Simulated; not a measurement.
# Hf2N2O: random displacements

Aim: for Hf2N2O, see what random moves of the atoms cost.

Method: DFT r2SCAN, scalar-relativistic, plane waves, PAW.

1 further run of the same task is left out (set aside as unsound or not needed). Runs told in other sessions of the task aren't counted.

## (1) The structure to begin with

It takes space group Cc (No. 9, monoclinic). The conventional cell has a = 9.349 Å, b = 5.507 Å, c = 5.834 Å, α = 90.00°, β = 123.27°, γ = 90.00°. Hf (site symmetry 1) has 4 N at 2.02 to 2.21 Å and 1 O at 2.16 Å in its first shell of neighbours. Around Hf (site symmetry 1) lie 2 O at 2.06 to 2.25 Å and 4 N at 2.08 to 2.36 Å. N (site symmetry 1) is surrounded by 4 Hf at 2.02 to 2.36 Å. N (site symmetry 1) is surrounded by 4 Hf at 2.08 to 2.21 Å. O (site symmetry 1) is surrounded by 3 Hf at 2.06 to 2.25 Å.

Coordinates:

```cif
data_structure
_symmetry_space_group_name_H-M 'P 1'
_symmetry_Int_Tables_number 1
_cell_length_a 5.4250
_cell_length_b 5.4250
_cell_length_c 5.8337
_cell_angle_alpha 118.209
_cell_angle_beta 118.209
_cell_angle_gamma 61.001
_cell_volume 125.55
loop_
_atom_site_label
_atom_site_type_symbol
_atom_site_fract_x
_atom_site_fract_y
_atom_site_fract_z
_atom_site_occupancy
Hf1 Hf 0.67093 0.13389 0.42761 1
Hf2 Hf 0.84931 0.37126 0.07069 1
Hf3 Hf 0.13389 0.67093 0.92761 1
Hf4 Hf 0.37126 0.84931 0.57069 1
N1 N 0.04185 0.94768 0.73559 1
N2 N 0.94768 0.04185 0.23559 1
N3 N 0.54598 0.74584 0.25275 1
N4 N 0.74584 0.54598 0.75275 1
O1 O 0.25140 0.44187 0.26337 1
O2 O 0.44187 0.25140 0.76337 1
```

It goes back to an entry of the Materials Project, which need not be the stable form.

This cell was relaxed beforehand with the same method: volume 12.56 Å³/atom, gap on the mesh 2.85 eV.

## (2) The reference cell

Reference values: F = -65627.4343 eV; pressure 0.00 GPa; largest force 0.001 eV/Å; gap on the mesh 2.85 eV. It was computed beforehand with the settings of the runs below.

## (3) Setting up random displacements

All atoms are moved at random with no net shift, in some cells together with a random strain.

## (4) Point rms move = 0.244 Å

input.yaml reads:

```yaml
crystal:
  lattice:
    - [4.6743249883, -2.7534442112, 0.0047870894]
    - [4.6743249883, 2.7534442112, 0.0047870894]
    - [-3.2054173682, 0.0, 4.8742091766]
  atoms:
    - { symbol: Hf, position: [0.6961974198, 0.1470418754, 0.4547369582] }
    - { symbol: Hf, position: [0.8406580792, 0.3655240108, 0.1172107267] }
    - { symbol: Hf, position: [0.1569947076, 0.6740815562, 0.9545948777] }
    - { symbol: Hf, position: [0.3375773335, 0.8523299594, 0.5501468336] }
    - { symbol: "N", position: [0.0645186942, 0.9235200972, 0.7117388878] }
    - { symbol: "N", position: [0.9654835661, 0.0069624274, 0.2305986442] }
    - { symbol: "N", position: [0.5693180278, 0.7443425933, 0.2701819693] }
    - { symbol: "N", position: [0.6837539126, 0.5888748435, 0.7864524305] }
    - { symbol: O, position: [0.2665360934, 0.4285390401, 0.2060989409] }
    - { symbol: O, position: [0.4189601658, 0.2687815968, 0.7182377311] }
basis:
  ecutwfc: 500
kpoints:
  mp_grid: { grid: [6, 6, 6] }
hamiltonian:
  xc: r2scan
scf:
  occupations: { method: gaussian, width: 0.05 }
output:
  forces: true
  stress: true
  eigenvalues: true
```

Launch:

```sh
> dft run input.yaml --threads 2 --pin off --max-ram 5120MiB --backend cpu --events-out ev --progress --plain --runs-dir out
```

What it wrote (excerpt; [...] marks lines left out):

```text
Warning: RAYON_NUM_THREADS=2 ignored (pool sized by the plan → 2); use --threads N
[...]
Pseudopotentials: kind: paw
Pseudopotential: Hf, paw, valence charge 26, recommended cutoff 500 eV (meta_gga), Hf.paw
Pseudopotential: N, paw, valence charge 5, recommended cutoff 500 eV (meta_gga), N.paw
Pseudopotential: O, paw, valence charge 6, recommended cutoff 500 eV (meta_gga), O.paw
Functional definition: r2SCAN
[...]
Crystal: 10 atoms, lattice volume = 125.551 Å³
Basis set: ecut = 500 eV, 3195 PW (Γ), exchange–correlation on 160×160×180 points (64 copies of the dense FFT grid, shifted against one another)
Bands: 82, of which v1, the nominal top of the filled ones, is band 68 counted from 1 (67 counted from 0)
Symmetry: 1 space group operations
Space group: P1 (ITA 1), of the structure as read, at distance tolerance 5.0e-5 Å
k-points: 112 of 216 (time reversal used)
[...]
SCF iter   1: F=—  HF=-65624.007667 eV  |F-HF|=—  |Δ(HF+E_count)|=         —  Δρ=1.27e-2  dr2=2.01e-1  dr2_τ=8.25e-1  ethr=1.77e-3  ⟨swp⟩=5.1  Hψ=28779  notcnv=0  defer=263
[...]
SCF iter   9: F=-65624.131274 eV  HF=-65624.131274 eV  |F-HF|=9.18e-9  |Δ(HF+E_count)|=   1.79e-7  Δρ=7.07e-6  dr2=6.88e-8  dr2_τ=5.27e-9  ethr=7.35e-11  ⟨swp⟩=10.0  Hψ=39014  notcnv=0
[...]
SCF converged after 9 iterations
Free energy (F): -65624.131274 eV
[...]
E sigma→0 (E₀):  -65624.131274 eV
Fermi energy:    17.116286 eV
[...]
--- Forces (eV/Å), atoms counted from 1 ---
  atom   1  Hf    -2.32354389     2.16973603     1.04010754
  atom   2  Hf     4.40123396     0.01245831    -3.16835962
  atom   3  Hf    -0.57919010    -0.79510798    -3.93072178
  atom   4  Hf     2.90182677    -3.82576529     2.37478819
  atom   5  N     -2.80225388     2.63932578     1.97137831
  atom   6  N      0.36201092     2.73067351     0.95614056
  atom   7  N     -0.30179108     1.01257024    -0.15045608
  atom   8  N      1.29342057    -2.83010886    -1.04083646
[...]
--- Stress (GPa, compression-positive) ---
        3.800879      -4.989306      -5.465108
       -4.989309      11.027589       3.149527
       -5.465107       3.149525       4.892116
  P = ⅓ Tr σ = 6.5735 GPa (65.735 kbar)
--- Band table (eV; the first three rows and the last of 112) ---
[...]
```

Wall time 85 s (2 threads of Intel Xeon at 2.70GHz, shared host); peak memory 1.4 GiB.

## (5) rms move = 0.259 Å

input.yaml reads:

```yaml
crystal:
  lattice:
    - [4.6743249883, -2.7534442112, 0.0047870894]
    - [4.6743249883, 2.7534442112, 0.0047870894]
    - [-3.2054173682, 0.0, 4.8742091766]
  atoms:
    - { symbol: Hf, position: [0.6346816895, 0.174258479, 0.4619220585] }
    - { symbol: Hf, position: [0.8754679553, 0.3269976972, 0.0727131828] }
    - { symbol: Hf, position: [0.1713545495, 0.6789590842, 0.9412896471] }
    - { symbol: Hf, position: [0.3585638041, 0.8895937311, 0.5988507987] }
    - { symbol: "N", position: [-0.0075218963, 0.9111354005, 0.7276574076] }
    - { symbol: "N", position: [0.9655890715, 0.069199158, 0.2439507039] }
    - { symbol: "N", position: [0.5262939629, 0.7526104352, 0.2576544119] }
    - { symbol: "N", position: [0.8060698254, 0.5207844436, 0.7442419842] }
    - { symbol: O, position: [0.204887499, 0.4740323677, 0.2452050088] }
    - { symbol: O, position: [0.4646115392, 0.2024272036, 0.7065127964] }
basis:
  ecutwfc: 500
kpoints:
  mp_grid: { grid: [6, 6, 6] }
hamiltonian:
  xc: r2scan
scf:
  occupations: { method: gaussian, width: 0.05 }
output:
  forces: true
  stress: true
  eigenvalues: true
```

Launch:

```sh
> dft run input.yaml --threads 2 --pin off --max-ram 5120MiB --backend cpu --events-out ev --progress --plain --runs-dir out
```

What it wrote (excerpt; [...] marks lines left out):

```text
[...]
SCF converged after 10 iterations
Free energy (F): -65622.156120 eV
[...]
E sigma→0 (E₀):  -65622.156120 eV
Fermi energy:    17.019562 eV
[...]
--- Forces (eV/Å), atoms counted from 1 ---
  atom   1  Hf     3.08499318    -1.82693846    -3.57008454
  atom   2  Hf     3.06374349     4.38153220    -0.76620832
  atom   3  Hf    -5.78301021    -2.24188957     2.05549920
  atom   4  Hf    -5.20467021    -3.21325538    -3.97532572
  atom   5  N      6.23920679     2.32488835    -2.68453903
  atom   6  N     -4.42000390    -1.88352831     2.59811170
  atom   7  N      1.65550379    -1.83055524     0.65589544
  atom   8  N     -2.46931823     2.11046262    -0.90486259
[...]
--- Stress (GPa, compression-positive) ---
       24.442429      10.260145      -0.491176
       10.260144       8.148510      -8.177570
       -0.491168      -8.177567      12.782926
  P = ⅓ Tr σ = 15.1246 GPa (151.246 kbar)
--- Band table (eV; the first three rows and the last of 112) ---
[...]
```

Wall time 89 s (2 threads of Intel Xeon at 2.70GHz, shared host); peak memory 1.4 GiB.

## (6) At rms move = 0.265 Å

input.yaml reads:

```yaml
crystal:
  lattice:
    - [4.9416775367, -2.7295840117, 0.0853141819]
    - [4.9010409688, 2.6603033867, -0.0842692291]
    - [-3.3791446497, -0.126446698, 4.7537258192]
  atoms:
    - { symbol: Hf, position: [0.6363852514, 0.1639150704, 0.3854764272] }
    - { symbol: Hf, position: [0.8830827899, 0.4074021879, 0.0715598254] }
    - { symbol: Hf, position: [0.1674470554, 0.6602804015, 0.9285572065] }
    - { symbol: Hf, position: [0.3675215989, 0.8721541889, 0.6199407824] }
    - { symbol: "N", position: [0.0426286536, 0.8930414807, 0.7127373788] }
    - { symbol: "N", position: [0.9545331886, 0.0251698592, 0.284760795] }
    - { symbol: "N", position: [0.5843317391, 0.6794075332, 0.2396040646] }
    - { symbol: "N", position: [0.7249018132, 0.562875736, 0.7591239287] }
    - { symbol: O, position: [0.1980489209, 0.5058697991, 0.2693803194] }
    - { symbol: O, position: [0.441116989, 0.2298817433, 0.7288572721] }
basis:
  ecutwfc: 500
kpoints:
  mp_grid: { grid: [6, 6, 6] }
hamiltonian:
  xc: r2scan
scf:
  occupations: { method: gaussian, width: 0.05 }
output:
  forces: true
  stress: true
  eigenvalues: true
```

Launch:

```sh
> dft run input.yaml --threads 2 --pin off --max-ram 5120MiB --backend cpu --events-out ev --progress --plain --runs-dir out
```

What it wrote (excerpt; [...] marks lines left out):

```text
Warning: RAYON_NUM_THREADS=2 ignored (pool sized by the plan → 2); use --threads N
[...]
[... 5 set-up lines as earlier in the session ...]
[...]
Crystal: 10 atoms, lattice volume = 125.973 Å³
Basis set: ecut = 500 eV, 3193 PW (Γ), exchange–correlation on 180×180×180 points (64 copies of the dense FFT grid, shifted against one another)
Bands: 82, of which v1, the nominal top of the filled ones, is band 68 counted from 1 (67 counted from 0)
[... 2 set-up lines as earlier in the session ...]
k-points: 112 of 216 (time reversal used)
[...]
SCF converged after 10 iterations
Free energy (F): -65622.136657 eV
[...]
E sigma→0 (E₀):  -65622.136657 eV
Fermi energy:    16.799024 eV
[...]
--- Forces (eV/Å), atoms counted from 1 ---
  atom   1  Hf    -3.82044427     0.58744911     3.18904942
  atom   2  Hf    -5.73953028    -1.58439869    -4.83429866
  atom   3  Hf    -1.17511259     0.14023917     1.72139154
  atom   4  Hf     0.60265370     1.51496691    -3.16151262
  atom   5  N      1.71697941     2.24609280     1.46840787
  atom   6  N      4.61034490    -2.00023204    -3.01554328
  atom   7  N     -1.45457820     5.60235621     2.16989285
  atom   8  N      0.48967439    -2.06150726    -0.46404389
[...]
--- Stress (GPa, compression-positive) ---
       10.096148      -3.205996       0.563956
       -3.205987      20.068741       5.468548
        0.563949       5.468555      12.090545
  P = ⅓ Tr σ = 14.0851 GPa (140.851 kbar)
--- Band table (eV; the first three rows and the last of 112) ---
[...]
```

Run time: 2 min. Hardware: 2 threads of Intel Xeon at 2.70GHz, shared host; peak memory 1.4 GiB.

## (7) Point rms move = 0.224 Å

input.yaml reads:

```yaml
crystal:
  lattice:
    - [4.4710309727, -2.8469989975, 0.0641855813]
    - [4.4932845523, 2.8846408429, -0.0143050326]
    - [-3.0527977771, -0.0824261627, 5.0441316155]
  atoms:
    - { symbol: Hf, position: [0.6719869539, 0.1527780359, 0.4226219539] }
    - { symbol: Hf, position: [0.817890026, 0.3974307329, 0.1002767841] }
    - { symbol: Hf, position: [0.1402043844, 0.6173570061, 0.9135411367] }
    - { symbol: Hf, position: [0.316542854, 0.8534243863, 0.5409253649] }
    - { symbol: "N", position: [0.0259427342, 0.8873493554, 0.6900140456] }
    - { symbol: "N", position: [0.9574017112, 0.0359041771, 0.2388070532] }
    - { symbol: "N", position: [0.5838467382, 0.7493637316, 0.2703154571] }
    - { symbol: "N", position: [0.7495285108, 0.5775650059, 0.7582590614] }
    - { symbol: O, position: [0.2400283548, 0.463642112, 0.2900046736] }
    - { symbol: O, position: [0.4966257325, 0.2651834569, 0.7752324696] }
basis:
  ecutwfc: 500
kpoints:
  mp_grid: { grid: [6, 6, 6] }
hamiltonian:
  xc: r2scan
scf:
  occupations: { method: gaussian, width: 0.05 }
output:
  forces: true
  stress: true
  eigenvalues: true
  write_density: true
  write_potential: true
  elf: true
  volumetric_format: npy
```

Launch:

```sh
> dft run input.yaml --threads 2 --pin off --max-ram 5120MiB --backend cpu --events-out ev --progress --plain --runs-dir out
```

What it wrote (excerpt; [...] marks lines left out):

```text
Warning: RAYON_NUM_THREADS=2 ignored (pool sized by the plan → 2); use --threads N
[...]
[... 5 set-up lines as earlier in the session ...]
[...]
Crystal: 10 atoms, lattice volume = 129.994 Å³
Basis set: ecut = 500 eV, 3321 PW (Γ), exchange–correlation on 160×160×180 points (64 copies of the dense FFT grid, shifted against one another)
Bands: 82, of which v1, the nominal top of the filled ones, is band 68 counted from 1 (67 counted from 0)
[... 1 set-up line as earlier in the session ...]
Space group: P1 (ITA 1), of the structure as read, at distance tolerance 5.1e-5 Å
k-points: 112 of 216 (time reversal used)
[...]
SCF converged after 9 iterations
Free energy (F): -65624.036978 eV
[...]
E sigma→0 (E₀):  -65624.036978 eV
Fermi energy:    16.356323 eV
[...]
--- Forces (eV/Å), atoms counted from 1 ---
  atom   1  Hf    -2.19058709     0.71511418     2.38845224
  atom   2  Hf     1.56787998    -3.20128637    -2.10413262
  atom   3  Hf     2.77381311     2.27806248    -0.45179628
  atom   4  Hf     1.73767969    -1.68017135     1.60764375
  atom   5  N      1.01156799     0.27035463     1.67733434
  atom   6  N      0.91575833    -0.64234831     0.13527175
  atom   7  N     -1.44731408     3.09085413     0.22561773
  atom   8  N     -1.56080632    -0.55965362    -0.91393126
[...]
--- Stress (GPa, compression-positive) ---
       10.559937      -8.838907      -0.812321
       -8.838909      -4.275505       7.323160
       -0.812321       7.323164      -3.996007
  P = ⅓ Tr σ = 0.7628 GPa (7.628 kbar)
--- Band table (eV; the first three rows and the last of 112) ---
[...]
```

Run time: 2.7 min. Hardware: 2 threads of Intel Xeon at 2.70GHz, shared host; peak memory 1.4 GiB.

Density in a lattice plane of the grid's cell (edges 5.30 and 5.34 Å, at 0.270 of the third edge), which holds N and O.

Ten even steps from '0' (0.05 e/Å³) to '9' (6.96 e/Å³):
```
322100000000000000000112
111000000001111000000001
000000000001232110000000
000000000012344321000000
000000000001345531000000
000000000001234542100000
000000000000112332100000
000111100000001111100000
001244310000000000111000
001368742000000000011110
001369973100000000011211
000136874100000000001111
000012332100000000000000
000000111000000000000000
000000000000000000000000
000000000000011100001111
110000000000123321011222
321000000000013331112344
431000000000012332111345
442100000000000111001234
```
Columns run along the first of these edges and rows up along the second, over one cell in 24 and 20 even steps from the bottom left corner. Atoms in the plane (fractional): N at (0.58, 0.75), O at (0.24, 0.46).

ELF in the same plane.

Ten even steps from '0' (0.03) to '9' (0.83):
```
899974102578753211115899
999863113799998631002589
777642113799999986210246
333211003699744799741012
000000001589730389963000
011111000369963489973100
135665420136898899852000
268999863113689998531000
169999997411357764222210
049986699741024432224431
127985479963101110134553
114998789984100000013443
001599999974100001011221
000258999852000002322111
310013566421111102466654
864100122101244321479999
998520000001367642379999
799851000000257763369865
389963000110135664248951
479974101343212343237985
```
Columns run along the first of these edges and rows up along the second, over one cell in 24 and 20 even steps from the bottom left corner. Atoms in the plane (fractional): N at (0.58, 0.75), O at (0.24, 0.46).

Both are smooth fields of the valence electrons: close to the nuclei they are not physical.

Maxima of ELF outside the ion cores: 0.87 beside N, off the lines to its neighbours, 0.7 Å from N; 0.85 in the shell around N, 0.7 Å from N; 0.84 in the shell around O, 0.6 Å from O.

## (8) All points together

Collected from the runs (energy zero: the undisturbed cell):

| rms move (Å) | ΔE (meV/atom) | largest force (eV/Å) | shortest distance (Å) | pressure (GPa) | gap on the mesh (eV) |
| --- | --- | --- | --- | --- | --- |
| 0.000 | 0.0 | 0.00 | 2.02 | 0.0 | 2.85 |
| 0.224 | 339.7 | 4.14 | 1.87 | 0.8 | 2.02 |
| 0.244 | 330.3 | 5.42 | 1.91 | 6.6 | 1.87 |
| 0.259 | 527.8 | 7.30 | 1.79 | 15.1 | 1.83 |
| 0.265 | 529.8 | 7.67 | 1.78 | 14.1 | 2.25 |

## (9) Results

| quantity | value |
| --- | --- |
| costliest cell | 529.8 meV/atom at an rms move of 0.265 Å |

In words: The cost runs from 330.3 to 529.8 meV/atom. Energy over the square of the rms move lies between 5.6 and 7.9 eV/Å² per atom; a harmonic solid under isotropic random moves would keep it roughly constant, while strain and close contacts change it. The gap on the mesh stays between 1.83 and 2.85 eV. These runs have no spin-orbit coupling; with Hf it would split and shift bands.
